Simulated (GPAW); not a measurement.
# SiC (Moissanite 3C) (F-43m) in GPAW: a series of runs, part 3 of 3

GPAW 26.7.0.

## 6. Hybrid scf, r2SCAN0 (volume scaled by 0.96)

run.py reads:

```python
import numpy as np
from ase.dft.bandgap import bandgap
from ase.io import read, write
from gpaw import GPAW, PW
from gpaw.xc import parametrizedxc

class ScaledMGGA(parametrizedxc.ParametrizedKernel):
    """Weighted sum of Libxc meta-GGA parts, named like '0.75_MGGA_X_..+1.0_MGGA_C_..'."""
    def __init__(self, name):
        super().__init__(name)
        self.type = 'MGGA'

    def calculate(self, e_g, n_sg, dedn_sg, sigma_xg, dedsigma_xg, tau_sg, dedtau_sg):
        e_g[:] = dedsigma_xg[:] = dedtau_sg[:] = 0.0
        for kernel, c in zip(self.kernels, self.coefs):
            e, v, s, t = [np.zeros_like(x) for x in [e_g, dedn_sg, dedsigma_xg, dedtau_sg]]
            kernel.calculate(e, n_sg, v, sigma_xg, s, tau_sg, t)
            e_g += c * e
            dedn_sg += c * v
            dedsigma_xg += c * s
            dedtau_sg += c * t

parametrizedxc.ParametrizedKernel = ScaledMGGA

atoms = read('SiC.cif')

calc = GPAW(mode=PW(300),
            xc={'name': '0.750_MGGA_X_R2SCAN+1.0_MGGA_C_R2SCAN', 'fraction': 0.25, 'omega': 0.0, 'backend': 'pw'},
            kpts={'size': (3, 3, 3), 'gamma': True},
            occupations={'name': 'fermi-dirac', 'width': 0.05},
            nbands=11,
            convergence={'density': 0.0001},
            maxiter=75,
            txt='gpaw.txt')
atoms.calc = calc
energy = atoms.get_potential_energy()
calc.write('gs.gpw')
write('result.traj', atoms)
print(f'Energy: {energy:.6f} eV')
print('Fermi level:', round(calc.get_fermi_level(), 4), 'eV')
print(f'Gap: {bandgap(calc)[0]:.4f} eV, direct: {bandgap(calc, direct=True)[0]:.4f} eV')
```

SiC.cif reads:

```cif
data_SiC
_cell_length_a 3.03992339
_cell_length_b 3.03992339
_cell_length_c 3.03992339
_cell_angle_alpha 60.00000000
_cell_angle_beta 60.00000000
_cell_angle_gamma 60.00000000
_space_group_name_H-M_alt 'P1'
_space_group_name_Hall 'P 1'
_space_group_IT_number 1
loop_
_space_group_symop_operation_xyz
'x,y,z'
loop_
_atom_site_label
_atom_site_type_symbol
_atom_site_symmetry_multiplicity
_atom_site_Wyckoff_symbol
_atom_site_fract_x
_atom_site_fract_y
_atom_site_fract_z
_atom_site_occupancy
Si1 Si 1 a 0.0000000000 0.0000000000 0.0000000000 1
C1 C 1 a 0.7500000000 0.7500000000 0.7500000000 1
```

Potentials or basis: GPAW PAW data sets (gpaw-data 1.2.1), pw.

On the command line:

```bash
OMP_NUM_THREADS=1 python run.py
```

gpaw.txt:

```text
__  _  _
 | _ |_)|_||  |
 |__||  | ||/\| - 26.7.0

Input parameters:
  mode=PW(ecut=300.0),
  convergence={'density': 0.0001},
  kpts=MonkhorstPack(size=(3, 3, 3), gamma=True),
  maxiter=75,
  nbands=11,
  occupations=Occupations(name='fermi-dirac', width=0.05),
  xc=XC(name='0.750_MGGA_X_R2SCAN+1.0_MGGA_C_R2SCAN', fraction=0.25, omega=0.0, backend='pw')

Diagonalizing LCAO Hamiltonian
Converting LCAO to pw mode

                    C

       Si

Atoms  # Å, Bohr magnetons
|   | symbol |        x |        y |        z |    initial magnetic moments |
|---|--------|----------|----------|----------|-----------------------------|
| 0 |     Si | 0.000000 | 0.000000 | 0.000000 | ( 0.0000,  0.0000,  0.0000) |
| 1 |      C | 4.559885 | 2.632651 | 1.861565 | ( 0.0000,  0.0000,  0.0000) |

Unit cell  # Å
| periodic |        x |        y |        z |  lengths |    angles |
|----------|----------|----------|----------|----------|-----------|
|      yes | 3.039923 | 0.000000 | 0.000000 | 3.039923 | 60.000000 |
|      yes | 1.519962 | 2.632651 | 0.000000 | 3.039923 | 60.000000 |
|      yes | 1.519962 | 0.877550 | 2.482087 | 3.039923 | 60.000000 |

Number of symmetries: 24
Symmetry operations  # r_c * U_cc + t_c -> r_c
|    | kind |            matrix            |
|----|------|------------------------------|
|  0 |  E   |  1, 0, 0,  0, 1, 0,  0, 0, 1 |
|  1 |  σ   |  1, 0, 0,  0, 0, 1,  0, 1, 0 |
|  2 |  σ   |  1, 0,-1,  0, 1,-1,  0, 0,-1 |
|  3 |  C3  |  1, 0,-1,  0, 0,-1,  0, 1,-1 |
|  4 |  C3  |  1,-1, 0,  0,-1, 1,  0,-1, 0 |
[... 133 lines left out ...]
- Maximum [total energy] change in last 3 cyles: 0.0005 eV / valence electron
- Maximum integral of absolute [eigenst]ate change: 4e-08 eV^2 / valence electron
maximum number of iterations: 75

IBZ(<points: 4, symmetries: 24>)
Occupied bands: 4
SCF iterations
|iter     | |      energy | eigst |  dens |
|---------|-|-------------|-------|-------|
|iter:   1| | -191.827503 | -0.09 |       |
|iter:   2| |  -19.173842 | -0.93 | -0.48 |
|iter:   3| |  -17.991839 | -1.43 | -0.56 |
|iter:   4| |  -17.713489 | -1.34 | -0.82 |
|iter:   5| |  -17.784797 | -2.33 | -1.52 |
|iter:   6| |  -17.775943 | -2.86 | -1.66 |
|iter:   7| |  -17.774804 | -4.02 | -1.98 |
|iter:   8| |  -17.775243c| -4.38 | -2.58 |
|iter:   9| |  -17.774944c| -5.13 | -2.53 |
|iter:  10| |  -17.774944c| -5.90 | -3.06 |
|iter:  11| |  -17.774943c| -6.62 | -3.42 |
|iter:  12| |  -17.774942c| -6.73 | -3.66 |
|iter:  13| |  -17.774942c| -8.26c| -4.89c|

Converged in 13 steps
Energy contributions relative to reference atoms: (reference = -8913.972366)

Energy contributions:
  Kinetic:          11.830882
  Coulomb:          -7.203797
  Zero:             -0.028518
  External:          0.000000
  Xc:              152.917639
  Entropy:          -0.000000
  Spinorbit:         0.000000
  Hybrid_Xc_Cc:      -153.751488
  Hybrid_Xc_Vc:        -2.710200
  Hybrid_Xc_Vv:       -18.829461
  ----------------------------
  Free energy:     -17.774942
  Extrapolated:    -17.774942

dipole moment: (-11.198417, -6.465409, -4.571735)  # |e|*Ang

Fermi level: 8.875
Eigenvalues  # (at kpt = [0.000, 0.000, 0.000])
| band index |      eig [eV] | occ [0-2] |
|------------|---------------|-----------|
|          0 |       -10.128 |     2.000 |
|          1 |         7.740 |     2.000 |
|          2 |         7.740 |     2.000 |
|          3 |         7.740 |     2.000 |
|          4 |        16.987 |     0.000 |
|          5 |        17.728 |     0.000 |
|          6 |        17.729 |     0.000 |
|          7 |        17.730 |     0.000 |
|          8 |        25.200 |     0.000 |
|          9 |        25.201 |     0.000 |
|         10 |        27.942 |     0.000 |

Gap: 4.690 eV
Transition (v -> c):
  (s=0, k=0, n=3, [0.00, 0.00, 0.00]) -> (s=0, k=2, n=4, [0.33, 0.33, 0.00])
Direct/indirect transitions are different
Direct gap: 7.695 eV
Transition at: (s=0, k=2, n=3, [0.33, 0.33, 0.00])
# Writing to gs.gpw (mode='')
```

The run converged, but some of its settings lie outside the range that counts as converged, so its numbers aren't taken as properties of the crystal.

Results:

```
Free energy            : -17.7749 eV
Band gap on the k mesh : 4.69 eV, indirect (least direct gap 7.70 eV)
```

Caveat: the k mesh is coarse (spacing up to 0.84 Å⁻¹), so the values aren't converged, least of all with exact exchange; exact exchange converges slowly with the k mesh, and this mesh is small; the scaled meta-GGA exchange is a class typed in the script; an odd mesh through Γ misses points on the zone boundary, where band edges often lie.

## 7. The runs side by side

| task | level | cell | k mesh | cutoff (eV) | response ecut | maxiter | response k mesh | response bands | kernels | mesh quality | gap on the mesh (eV) |
| --- | --- | --- | --- | --- | --- | --- | --- | --- | --- | --- | --- |
| dielectric tensor | PBE | as given | 8 × 8 × 8 | 600 | 80 eV | 150 | 26 × 26 × 26 | 20 | ["RPA", "ALDA", "LR0.3"] | not flagged | 1.35 |
| one-shot levels on a semilocal density | r2SCAN | as given | 7 × 7 × 7 | 600 | - | 150 | - | - | - | not flagged | 2.00 |
| hybrid scf | r2SCANh | as given | 5 × 5 × 5 | 600 | - | 40 | - | - | - | coarse | 2.82 |
| one-shot levels on a semilocal density | SCAN | volume scaled by 0.96 | 8 × 8 × 8 | 550 | - | 150 | - | - | - | not flagged | 1.68 |

Alike in all rows: potentials or basis GPAW PAW data sets (gpaw-data 1.2.1), pw; no spin polarisation; smearing fermi-dirac 0.001 eV.

Caveats: some runs use coarse meshes; energy and the plain gap are those of the semilocal run (some runs); the hybrids' values are one shot on its orbitals and mesh (some runs); an odd mesh through Γ misses points on the zone boundary, where band edges often lie (some runs); the long-wavelength limit can be off by a per cent or two (some runs); the scaled meta-GGA exchange is a class typed in the script (some runs).

Total energies depend on the potentials used, so only differences within one code and one set of settings carry meaning.

## 8. How close it comes

Step 2. A measured gap of SiC is 2.4 eV (indirect; quoted in “Insight into the structural, elastic and electronic properties of a new orthorhombic 6O-SiC polytype”, 2020, pmc:7200658); the calculated 1.35 eV misses it by -1.05 eV. The value is that of PBE on a finite k mesh, which can miss the band edges, without temperature or zero-point motion. Semilocal functionals fall short of measured gaps as a rule. Against the measured high-frequency dielectric constant of SiC, 6.49 (quoted in “Infrared properties of SiC particles”, 1999, arxiv:astro-ph/9903031), the calculated 6.63 is off by +2.2 %.

Step 3. The gap isn't set beside the deposited one, since this odd mesh misses points on the zone boundary.
